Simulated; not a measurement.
## Two runs on GaNi

The geometry is COD entry 1523760, unchecked; take it as a test cell. The listed cell was then made from it by scaling, straining or moving an atom.

First run: DFT, PBE, PAW with the program's default frozen-core files, scalar-relativistic.

Command: `dft run input.yaml --threads 1 --pin off --max-ram 3072MiB --backend cpu --events-out ev --progress --plain --runs-dir out` The run took about 7.1 s on 1 thread of a shared machine.

```yaml
crystal:
  lattice:
    - [2.9051131398, 0.0, 0.0]
    - [0.0, 2.9051131398, 0.0]
    - [0.0, 0.0, 2.9051131398]
  atoms:
    - { symbol: Ga, position: [0.0, 0.0, 0.0] }
    - { symbol: Ni, position: [0.5, 0.5, 0.5], spin: 1.5 }
magnetization:
  spin_polarized: true
kpoints:
  mp_grid: { grid: [14, 14, 14] }
scf:
  occupations: { method: fermi_dirac, width: 0.08 }
hamiltonian:
  xc: pbe
  pseudopotentials: { kind: paw }
output:
  forces: true
  stress: true
  eigenvalues: true
  efg: { contact_densities: true }
```

Result: converged; pressure 2.16 GPa; moment 0.00 μB; 12 SCF iterations.

The input is then changed:

```diff
@@ -13,7 +13,8 @@
 scf:
   occupations: { method: fermi_dirac, width: 0.08 }
+  n_extra_bands: 8
 hamiltonian:
   xc: pbe
-  pseudopotentials: { kind: paw }
+  pseudopotentials: { kind: nc, accuracy: standard }
 output:
   forces: true
```

(1) Predict the outcome of the changed run.

Answers

(1) It was refused before any iteration. The program says:
```
Error: output.efg without hamiltonian.pseudopotentials.kind: paw|paw_fr|all_electron or hamiltonian.pseudopotentials.kind: all_electron — the all-electron EFG reconstruction needs the PAW one-centre densities; drop the efg request, or set kind: paw (paw_fr under spin-orbit coupling) (under a functional that reads the kinetic-energy density, kind: paw is refused in some combinations and carries risks of its own in the rest: see hamiltonian.xc for the refusals and hamiltonian.pseudopotentials.kind for the risks, both in the input reference; kind: paw is refused beside gw.static_remainder)
```
